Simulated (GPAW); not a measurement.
Crystal: SnSeS.

```
CELL_PARAMETERS angstrom
3.76020 0.00000 0.00000
-1.88010 3.25643 0.00000
0.00000 0.00000 6.36403
ATOMIC_POSITIONS crystal
Sn 0.33333 0.66667 0.00765
Se 0.00000 0.00000 0.75771
S 0.66667 0.33333 0.23464
```

The cell comes from a database or a generator and needn't be the stable form of this composition.

```yaml
Program: GPAW 26.7.0
Task: relaxation of cell and atoms
Functional: PBEsol
Dispersion: D3
Potentials_or_basis: PAW data sets generated in the run's folder for this functional
Cutoff: 600 eV
Basis: pw
k_mesh: 7 × 7 × 4
Occupations: fermi-dirac, width 0.05 eV
Spin: no spin polarisation
```

At the start: pressure -1.9 GPa; volume 25.98 Å³/atom.

Where does the relaxation end?

Over 13 steps the energy falls by 19.4 meV/atom and the volume is 23.14 Å³/atom (-10.9 %); space group P3m1 (No. 156, to 0.05 Å).

Step by step:
```tsv
step	energy change (eV)	largest force (eV/Å)	pressure (GPa)	volume (Å³)
1	0.0000	0.0549	-1.92	77.93
2	-0.0040	0.0823	-1.66	77.58
3	-0.0187	0.2855	0.26	75.08
4	-0.0207	0.2565	0.27	74.86
5	-0.0285	0.0376	-0.08	73.73
6	-0.0295	0.0295	-0.16	73.66
7	-0.0414	0.2239	-0.77	72.24
8	-0.0496	0.2986	-0.78	70.73
9	-0.0549	0.2414	-0.43	69.55
10	-0.0571	0.1663	-0.17	69.41
11	-0.0580	0.0736	0.05	69.42
12	-0.0581	0.0310	0.07	69.42
13	-0.0582	0.0058	0.03	69.42
```

Final structure:
```
CELL_PARAMETERS angstrom
3.71934 0.00000 0.00000
-1.85967 3.22104 0.00000
0.00000 0.00000 5.79424
ATOMIC_POSITIONS crystal
Sn 0.33333 0.66667 0.00819
Se 0.00000 0.00000 0.73244
S 0.66667 0.33333 0.25938
```

Caveat: the real-space grid changes only in steps as the cell moves.

Cost: the PBEsol+D3 cell relaxation behind this (3 atoms in its input) took 3 min of wall time on one thread of AMD EPYC 9R45 (Zen 5). The host was shared with other jobs, which can slow a run.
